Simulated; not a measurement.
Charge transition levels of the Zn interstitial in ZnO, term by term

Method: DFT PBE, scalar-relativistic, plane waves, PAW. Settings: 420 eV cutoff, 2×2×2 k-mesh, shifted by half a step, Gaussian smearing of 0.01 eV, collinear spin in charge +1 alone.

Host crystal, relaxed:

```yaml
crystal:
  lattice:
    - [3.27939, 0.00000, 0.00000]
    - [-1.63970, 2.84004, 0.00000]
    - [0.00000, 0.00000, 5.29323]
  atoms:
    - { symbol: Zn, position: [0.66667, 0.33333, 0.50060] }
    - { symbol: Zn, position: [0.33333, 0.66667, 0.00060] }
    - { symbol: O, position: [0.66667, 0.33333, 0.87971] }
    - { symbol: O, position: [0.33333, 0.66667, 0.37971] }
```

The Zn interstitial was set at (0.000, 0.000, 0.208) of the host cell, in a supercell of 48 sites (592 Å³), relaxed at fixed cell in each charge q. The host's Kohn–Sham gap is 0.74 eV and its static dielectric constant 10.9 (mean). For each charge: the supercell's free energy over the neutral one with q electrons exchanged at the valence band top, F(q) − F(0) + qE_v; the image-charge term; and the term that aligns the potential far from the defect with the host's.

```
 q F(q) − F(0) + qE_v (eV) image charge (eV) alignment (eV)
+2                   -4.336              0.895           0.587
+1                   -2.202              0.224           0.387
 0                    0.000              0.000           0.000
```

Q: Add the terms and find the levels between neighbouring charges, ε(q/q′) = [A(q′) − A(q)]/(q − q′), with and without the two corrections.

A: A(q): -2.854 eV for +2, -1.591 eV for +1, 0.000 eV for 0.
| level | corrected (eV over E_v) | uncorrected (eV) |
| --- | --- | --- |
| (+2/+1) | 1.26 | 2.13 |
| (+1/0) | 1.59 | 2.20 |

As a check, a point charge in a simple cubic cell of this volume has q²αe²/(2εL) = 0.223 q² eV (e² = 14.40 eV Å, α = 2.837, L = 8.39 Å); the shape of the real cell and the anisotropy of ε can change it somewhat. The term grows as q², so it pushes donor levels down and acceptor levels up.

Q: Which of these charges is lowest with the Fermi level at the valence band top, at mid-gap and at the conduction band bottom?

A: The line A(q) + qE_F that lies lowest gives the charge: +2 at E_F = 0.00 eV, +2 at E_F = 0.37 eV, +2 at E_F = 0.74 eV. (+2/+1) and (+1/0) fall outside this Kohn–Sham gap, so the change of charge isn't reached within it; the real gap is usually wider and may hold a localised level, while a level that comes from a carrier in the host's bands only marks the band edge and moves with it. In charge +1 the cell has partly filled levels, from a carrier spread over the host's bands, a defect level that the small cell broadens into a band, or a degenerate defect level that the symmetric start can't split, so the levels beside it are doubtful. In charge +1 the extra carrier may sit in the host's bands, sampled away from their edge; a term of -0.52 eV would put the level beside it at that edge (it also undoes corrections that don't apply to a spread carrier) and isn't included above. In charge 0 the extra carrier may sit in the host's bands, sampled away from their edge; a term of -1.30 eV would put the level beside it at that edge (it also undoes corrections that don't apply to a spread carrier) and isn't included above. Charges beyond those computed could lie lower near the band edges.

Q: The neutral defect forms at 2.97 eV with atoms taken from and returned to the elements. What are the formation energies at those three Fermi levels, and what share of sites would hold the defect at 1200 K with E_F at mid-gap, if the host still stood at that temperature?

A: E_f = E_f(0) + A(q) + qE_F = 0.12, 0.86, 1.61 eV. In the dilute limit the share is exp(−E_f/k_BT) = exp(−0.862/0.1034) = 2.4×10⁻⁴, leaving out degeneracy and vibrational entropy. This is the Zn-rich limit; a poorer supply of Zn, or a competing compound of it, raises E_f. The small cell and the narrow Kohn–Sham gap leave errors of tenths of an eV or more, which change the share by orders of magnitude.

Time and hardware: 6 of the runs behind this (inputs of 2 to 49 atoms) took 10 s to 3.8 min of wall time each (median 57 s), on 1 to 4 threads of Arm Neoverse V1 (where recorded). For example: PBE single point (48 atoms), 22 s on 4 threads; PBE relaxation (3 runs, 49 atoms), 74 s to 3.8 min each on 4 threads. Launch command of the longest: `dft run input.yaml --threads 4 --pin off --max-ram 6144MiB --backend cpu --events-out ev --progress --plain --runs-dir out`. The times give a sense of scale, and aren't a controlled comparison. Some machines were shared, and the program was a development build.
